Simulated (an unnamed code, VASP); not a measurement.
Two plane-wave programs on CsI

The input INCAR:

```
PREC = Accurate
ENCUT = 520
EDIFF = 1E-7
ISMEAR = -1
SIGMA = 0.05
LREAL = False
LASPH = True
NELM = 100
ALGO = Normal
ISIF = 2
LWAVE = False
LCHARG = False
GGA = PE
NBANDS = 15
```

The input KPOINTS:

```
regular mesh
0
Gamma
  6 6 6
```

Contents of POSCAR:

```
CsI
1.0
    0.0000000000      3.9050812520      3.9050812520
    3.9050812520      0.0000000000      3.9050812520
    3.9050812520      3.9050812520      0.0000000000
Cs I
1 1
Direct
    0.0010990000      0.0004290000     -0.0111390000
    0.5114740000      0.4935330000      0.4937930000
```

Contents of input.yaml:

```yaml
crystal:
  lattice:
    - [0.0, 3.905081252, 3.905081252]
    - [3.905081252, 0.0, 3.905081252]
    - [3.905081252, 3.905081252, 0.0]
  atoms:
    - { symbol: Cs, position: [0.001099, 0.000429, -0.011139] }
    - { symbol: I, position: [0.511474, 0.493533, 0.493793] }
hamiltonian:
  xc: pbe
  pseudopotentials: { kind: paw }
kpoints:
  mp_grid: { grid: [6, 6, 6] }
scf:
  occupations: { method: fermi_dirac, width: 0.05 }
output:
  forces: true
  stress: true
  eigenvalues: true
```

Change from the starting cell: atoms moved at random, drawn with an rms of 0.05 Å.

Alike in both runs: task single point; functional PBE; k mesh 6 × 6 × 6; occupations fermi-dirac, width 0.05 eV; no spin polarisation.

```csv
,VASP,unnamed code
version,VASP 6.6.1,unnamed code
potentials or method,"VASP PAW PBE potentials, release 64 (Cs_sv, I)",unnamed-code PAW
plane-wave cutoff (eV),520,420
valence electrons in the cell,16,26
```

|  | VASP | unnamed code | unnamed code less VASP |
| --- | --- | --- | --- |
| gap on the k mesh at the Fermi level (eV) | 3.90 | 3.91 | +0.010 |
| least direct gap on the mesh (eV) | 3.90 | 3.91 | +0.010 |
| pressure (GPa) | 0.2 | 0.2 | -0.02 |
| rms of the force components (eV/Å) | 0.028 | 0.027 | -0.0005 |

Atom by atom the forces differ by 0.000 eV/Å (rms over components). With one functional, cell and mesh, what is left measures potentials, basis and numerics. The two sets of potentials don't hold the same shells in valence.

Caveats: spin-orbit coupling is left out, which moves the levels of the heavy elements.

How long it took:

- unnamed code: 13 s of wall time on 1 thread of an Intel Xeon at 2.3 GHz, started by `dft run input.yaml --threads 1 --pin off --max-ram 3584MiB --backend cpu --events-out ev --progress --plain --runs-dir out`.

Each time is that of a single run on a shared host, so it is rough. A run may also have computed things that aren't shown. The unnamed code was a development build. These times show the scale of the cost.
